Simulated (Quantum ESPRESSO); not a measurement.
The system is SmS.

```
Sm S
1.0
     0.00000    2.94000    2.94000
     2.94000    0.00000    2.94000
     2.94000    2.94000    0.00000
Sm S
1 1
Direct
  0.50000 0.50000 0.50000
  0.00000 0.00000 0.00000
```

| Quantity | Value |
| --- | --- |
| Program | Quantum ESPRESSO 7.5 |
| Task | single point |
| Functional | PBEsol |
| Potentials or basis | SSSP 1.3 efficiency PBE |
| Cutoff | 748 eV |
| Density cutoff | 5987 eV |
| k mesh | 8 × 8 × 8 |
| Occupations | fermi-dirac, width 0.05 eV |
| Spin | collinear spin, ferromagnetic start |
| Starting moments | [5.0, 0.0] μB |

On this cell: pressure -5.5 GPa; largest force zero by symmetry; net moment 5.90 μB per cell; site moments Sm +5.61; S -0.06 μB; band gap on the k mesh none (metal or under the smearing width).

The same run follows on a disturbed copy (atoms moved at random, drawn with an rms of 0.05 Å):

```
CELL_PARAMETERS angstrom
0.00000 2.94000 2.94000
2.94000 0.00000 2.94000
2.94000 2.94000 0.00000
ATOMIC_POSITIONS crystal
Sm 0.49656 0.50631 0.50209
S 0.98725 0.00209 0.00459
```

Problem. What does the disturbed cell give?

Solution. The energy (extrapolated to zero smearing) moves by +1.9 meV/atom; pressure -5.4 GPa; largest force 0.165 eV/Å; net moment 5.90 μB per cell; site moments Sm +5.61; S -0.06 μB; band gap on the k mesh none (metal or under the smearing width).

Forces on the atoms (eV/Å):
```
Sm  -0.018 -0.073 -0.146
S    0.018  0.073  0.146
```

Stress tensor (GPa, compression positive):
```
-5.48  0.00  0.00
 0.00 -5.45 -0.01
 0.00 -0.01 -5.37
```

Caveats: the potentials were made for another functional, which shifts forces and pressure; the magnetic or orbital state may not be the lowest; spin-orbit coupling is left out, which moves the levels of the heavy elements; without U or exact exchange the f levels are misplaced, which can close gaps and shift moments and volumes.

Time and hardware: of two timed runs behind this (PBEsol single point; inputs of 2 atoms), the shorter needed 3.2 min of wall time and the longer 3.8 min, on 2 MPI ranks of AMD EPYC 9R45 (Zen 5) or Intel Xeon Platinum 8375C (Ice Lake). Launch command of the longer: `OMP_NUM_THREADS=1 mpirun -n 2 pw.x -nk 2 -in pw.in > pw.out`. The hosts were shared with other jobs, which can slow a run.
